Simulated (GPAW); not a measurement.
The system is SiMo3.

```
CELL_PARAMETERS angstrom
4.88900 0.00000 0.00000
0.00000 4.88900 0.00000
0.00000 0.00000 4.88900
ATOMIC_POSITIONS crystal
Mo 0.00000 0.50000 0.25000
Mo 0.00000 0.50000 0.75000
Mo 0.50000 0.25000 0.00000
Mo 0.75000 0.00000 0.50000
Mo 0.50000 0.75000 0.00000
Mo 0.25000 0.00000 0.50000
Si 0.50000 0.50000 0.50000
Si 0.00000 0.00000 0.00000
```

```yaml
Program: GPAW 26.7.0
Task: relaxation of cell and atoms
Functional: PBEsol
Dispersion: D3(BJ)
Potentials_or_basis: PAW data sets generated in the run's folder for this functional
Cutoff: 600 eV
Basis: pw
k_mesh: 4 × 4 × 4
Occupations: fermi-dirac, width 0.05 eV
Spin: no spin polarisation
```

At the start: pressure -10.8 GPa; volume 14.61 Å³/atom.

Task: Where does the relaxation end?

Result: Over 4 steps the energy falls by 20.3 meV/atom and the volume is 14.01 Å³/atom (-4.1 %); space group Pm-3n (No. 223, to 0.05 Å).

Step by step:
```tsv
step	energy change (eV)	largest force (eV/Å)	pressure (GPa)	volume (Å³)
1	0.0000	0.0001	-10.76	116.86
2	-0.0383	0.0002	-9.51	116.25
3	-0.1621	0.0006	0.47	111.89
4	-0.1625	0.0003	-0.02	112.08
```

Final structure:
```xyz
8
Lattice="4.8214 0.0000 0.0000 0.0000 4.8214 0.0000 0.0000 0.0000 4.8214" Properties=species:S:1:pos:R:3 pbc="T T T"
Mo    0.0000    2.4107    1.2054
Mo    0.0000    2.4107    3.6161
Mo    2.4107    1.2054    0.0000
Mo    3.6161    0.0000    2.4107
Mo    2.4107    3.6161    0.0000
Mo    1.2054    0.0000    2.4107
Si    2.4107    2.4107    2.4107
Si    0.0000    0.0000    0.0000
```

Caveat: the real-space grid changes only in steps as the cell moves; pairwise dispersion overbinds metals, which lowers pressure and volume.

The PBEsol+D3(BJ) cell relaxation behind this (8 atoms in its input) took 2.6 min on one thread of AMD EPYC 7R43 (Zen 3). The host was shared with other jobs, which can slow a run.
